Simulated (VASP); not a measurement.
HfW2 under changes of volume

One of the cells (17.317 Å³/atom); the others are scaled copies at fixed shape and fractional positions:

```
W Hf
1.0
     0.00000    2.35760    6.85465
     1.60734    0.00000    6.85465
     1.60734    2.35760    0.00000
W Hf
2 1
Cartesian
  1.6073 2.3576 9.2302
  1.6073 2.3576 4.4791
  0.0000 0.0000 0.0000
```

The cell comes from a database or a generator and needn't be the stable form of this composition.

```yaml
Program: VASP 6.6.1
Functional: PBE
Potentials_or_basis: VASP PAW PBE potentials, release 64 (W_sv, Hf_pv)
Cutoff: 520 eV
k_mesh: 10 × 10 × 10
Occupations: fermi-dirac, width 0.05 eV
Spin: no spin polarisation
```

```tsv
volume (Å³/atom)	energy over the lowest point (meV/atom)	pressure (GPa)	largest force (eV/Å)
16.610	?	?	?
16.964	15.33	9.4	0.237
17.317	0.00	4.3	0.091
18.024	0.36	-4.4	0.167
18.377	14.10	-8.1	0.281
```

Problem. What does the run at 16.610 Å³/atom give?

Solution. Energy over the lowest point 42.40 meV/atom; pressure 15.0 GPa; largest force 0.396 eV/Å.

Worked out: A Birch-Murnaghan fit of order 2 (a polynomial in V^(-2/3)) to the other rows has its minimum at 17.66 Å³/atom with B0 = V·E''(V) = 220 GPa at fixed shape and positions, which overstates the stiffness. It gives 42.55 meV/atom at 16.610 Å³/atom, against the run's 42.40, and -dE/dV = 15.2 GPa, against 15.0.

Energies are extrapolated to zero smearing.

Run times: 5 timed runs behind this (PBE equation of state; inputs of 3 atoms) took 7.6 to 8.6 min of wall time each (median 8.2 min), on one MPI rank of Intel Xeon Platinum 8559C (Emerald Rapids). Launch command: `mpirun -np 1 vasp_std > vasp.out`. The hosts were shared, so the times are rough.
